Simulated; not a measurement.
## Polymorphs of HRh

These are results of DFT PBE, scalar-relativistic, plane waves, PAW, not measurements. Settings: cutoff 420 eV, Γ-centred meshes spaced at most about 0.3 Å⁻¹, and about 0.25 Å⁻¹ or finer for metals (2π included), Gaussian smearing. Spin is collinear in cells that carry moments; the others ran without spin or lost their moments.

The zero of energy is the elements' standard structures at the same level (H₂ as a molecule); no fitted shifts are applied.

Temperature and zero-point effects are left out. Only the structures computed here compete, so a lower one can exist. With hydrogen, zero-point motion can shift formation energies by some tens of meV/atom. Another magnetic order may lie lower.

Invented guesses and database cells were relaxed alike, and ends that match in structure, energy and magnetic state were merged. ΔE counts from the first row. Coordination counts H atoms around Rh (those within 1.25 times the shortest such distance or 1.15 times the sum of covalent radii; a plus sign parts nearer from farther groups; a slash parts the counts of unlike sites). The ends were matched against large subsets of the Crystallography Open Database and the Materials Project, so a missing match doesn't prove that a structure is unreported.

```csv
#,reached from,type and space group,atoms,Å³/atom,coordination,ΔE (meV/atom),gap on mesh (eV),moments,in databases,checks
1,a Materials Project cell,"rock salt, Fm-3m (No. 225)",2,8.2,Rh 6,0,0.00,none,Materials Project,-
2,BeTe type (F-43m),"zinc blende, F-43m (No. 216)",2,8.9,Rh 4,32,0.00,"parallel, 0.4 μB",no match,no imaginary mode at Γ (other wave vectors untested)
3,CrB type (Cmcm),Cmcm (No. 63),4,8.5,Rh 4+1,61,0.00,none,no match,-
4,"litharge type (P4/nmm), changed on relaxing",P4/mmm (No. 123),2,9.4,Rh 4,204,0.00,none,no match,-
5,random cell,P4/mmm (No. 123),6,8.6,Rh 2/4+4,235,0.00,none,no match,-
6,AlCo type (Pm-3m),"caesium chloride, Pm-3m (No. 221)",2,8.9,Rh 8,530,0.00,none,no match,-
7,random cell,"NaTl (B32), Fd-3m (No. 227)",4,10.5,Rh 4+6,839,0.00,none,no match,-
```

The lowest: Space group Fm-3m (No. 225), cubic, a = 4.040 Å. H is surrounded by 6 Rh at 2.02 Å; around Rh lie 6 H at 2.02 Å. Its energy over the elements is +0.06 eV/atom. The separate elements lie lower, so it is unstable against them. Materials Project cells can be hypothetical, and an observed structure of this formula, if there is one, may be missing.

```cif
data_structure
_symmetry_space_group_name_H-M 'Fm-3m'
_symmetry_Int_Tables_number 225
_cell_length_a 4.0396
_cell_length_b 4.0396
_cell_length_c 4.0396
_cell_angle_alpha 90.000
_cell_angle_beta 90.000
_cell_angle_gamma 90.000
_cell_volume 65.92
loop_
_atom_site_label
_atom_site_type_symbol
_atom_site_symmetry_multiplicity
_atom_site_Wyckoff_symbol
_atom_site_fract_x
_atom_site_fract_y
_atom_site_fract_z
_atom_site_occupancy
H1 H 4 b 0.50000 0.00000 0.00000 1
Rh1 Rh 4 a 0.00000 0.00000 0.00000 1
```

The second: Space group F-43m (No. 216), cubic, a = 4.151 Å. Around H lie 4 Rh at 1.80 Å; Rh is surrounded by 4 H at 1.80 Å. Counting H atoms around Rh, the first has Rh 6 and the second has Rh 4. Cells relaxed within their symmetry can be saddle points.

```
H Rh
1.0
     0.00000    2.07549    2.07549
     2.07549    0.00000    2.07549
     2.07549    2.07549    0.00000
H Rh
1 1
Direct
  0.75000 0.75000 0.75000
  0.50000 0.50000 0.50000
```

Some types were kept out of the candidates beforehand, so the set may lack a known form.
